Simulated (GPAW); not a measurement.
Runs of GPAW 26.7.0 on CoO. The structure is tetragonal, space group I4/mmm (No. 139). The conventional cell has a = 3.016 Å, b = 3.016 Å, c = 4.215 Å, α = 90.00°, β = 90.00°, γ = 90.00°. Around Co (site symmetry 4/mmm) lie 6 O at 2.11 to 2.13 Å. Around O (site symmetry 4/mmm) lie 6 Co at 2.11 to 2.13 Å. 

```tsv
task	level	potentials or basis	spin	U	fixed moment (μB)	cell	smearing	optimizer	fmax	max steps	target pressure	convergence	gap on the mesh (eV)	pressure (GPa)	moment (μB)
relaxation of cell and atoms	PBE	GPAW PAW data sets (gpaw-data 1.2.1), pw	collinear, ferromagnetic start	-	-	relaxed to 30 GPa	fermi-dirac 0.05 eV	BFGS	0.02 eV/Å	60	30 GPa	density=1e-05 forces=0.0001	none	30.1	2.04
relaxation of cell and atoms	PBE	GPAW PAW data sets (gpaw-data 1.2.1), pw	collinear, ferromagnetic start	-	-	relaxed to 20 GPa	fermi-dirac 0.05 eV	BFGS	0.02 eV/Å	60	20 GPa	density=1e-05 forces=0.0001	none	19.7	2.65
single point	PBE+U	GPAW PAW data sets (gpaw-data 1.2.1), pw	collinear, zero start	Co d U = 4 eV	-	as given	gaussian 0.05 eV	-	-	-	-	-	none	(b)	0.00
single point	LDA+U	the program's PAW data sets (release 1.2.1) made for this functional, pw	collinear, ferromagnetic start	Co d U = 3 eV	-	as given	gaussian 0.05 eV	-	-	-	-	-	none	-13.4	3.00
single point	LDA+U	the program's PAW data sets (release 1.2.1) made for this functional, pw	collinear, random start	Co d U = 3 eV	-	as given	gaussian 0.05 eV	-	-	-	-	-	none	-27.8	1.00
relaxation of cell and atoms	PBEsol+D4	PAW data sets generated in the run's folder for this functional, pw	collinear, ferromagnetic start	-	-	relaxed	fermi-dirac 0.05 eV	BFGS	0.02 eV/Å	60	-	density=1e-05 forces=0.0001	none	0.2	(a)
single point	LDA+U	the program's PAW data sets (release 1.2.1) made for this functional, pw	collinear, zero start	Co d U = 3 eV	0.0	as given	gaussian 0.05 eV	-	-	-	-	-	-	-33.8	0.00
```

Alike in all rows: k mesh 9 × 9 × 9; cutoff (eV) 800.

Estimate the missing entries.

(a) 2.74; (b) -14.8.

Caveats: a cell with one magnetic atom can't hold antiferromagnetic order, which such compounds often take (some runs); each step starts from the last one's moments, so a moment once lost doesn't come back (some runs); the real-space grid changes only in steps as the cell moves (some runs); semilocal functionals often make such compounds metallic where correlation or magnetic order opens a gap, which also shifts bond lengths (some runs); the run has no moments, though such compounds are often magnetic (some runs); a magnetic state may lie lower (some runs); pairwise dispersion overbinds metals, which lowers pressure and volume (some runs).

A gap of «none» marks a metal or a gap under the smearing width.

Wall times with 2 atoms in the input: LDA+U single point (3 runs), 47 to 52 s each; PBE+U single point, 68 s; PBE cell relaxation (2 runs), 4.1 min each; PBEsol+D4 cell relaxation, 8.7 min. They ran on one thread of Arm Neoverse V1 or Arm Neoverse V2. Each time covers all that its run computed. The hosts were shared with other jobs, which can slow a run.
